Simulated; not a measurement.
Superlattices of relaxed bulk NbN (Fm-3m, 10.51 Å³/atom, gap on the mesh 0.00 eV) and VN in the same structure; m/n counts planes of the exchanged element, first for NbN. Cell and atoms are relaxed, and the formation energy counts from both relaxed end members.

All numbers below come from DFT PBEsol, scalar-relativistic, plane waves, PAW.

Plane waves to 420 eV, a k mesh through Γ of 12×12×12 on the computed 6-atom cell and Gaussian smearing (0.10 eV); no spin polarisation.

Start (1/2 along [001]):

```xyz
6
Lattice="0.0000 -2.9525 0.0000 2.9525 0.0000 0.0000 -1.4762 1.4762 6.2632" Properties=species:S:1:pos:R:3 pbc="T T T"
N     0.0000    0.0000    0.0000
N     1.4762   -1.4762    2.0877
V     0.0000    0.0000    2.0877
Nb    1.4762   -1.4762    0.0000
N     0.0000    0.0000    4.1755
V     1.4762   -1.4762    4.1755
```

Q: Give the relaxed structure and its energy.

A: The free energy falls by 26 meV/atom.

```
formation energy (meV/atom) : 41.2
volume (Å³/atom)            : 9.26
gap on the mesh (eV)        : 0
```

Relaxed structure:
```xyz
6
Lattice="0.0000 -2.9746 0.0000 2.9746 0.0000 0.0000 -1.4873 1.4873 6.2808" Properties=species:S:1:pos:R:3 pbc="T T T"
N     0.0000    0.0000    0.0000
N     1.4873   -1.4873    2.1341
V     0.0000    0.0000    2.1771
Nb    1.4873   -1.4873    0.0000
N     0.0000    0.0000    4.1467
V     1.4873   -1.4873    4.1037
```

Small energy differences in metals hang on the k mesh (about 10 mJ/m² or 1 to 2 meV/atom on the mesh of the relaxation).

It took 55 s on 2 threads of Intel(R) Xeon(R) Platinum 8375C CPU @ 2.90GHz (Ice Lake) (shared host), peak memory 0.6 GiB.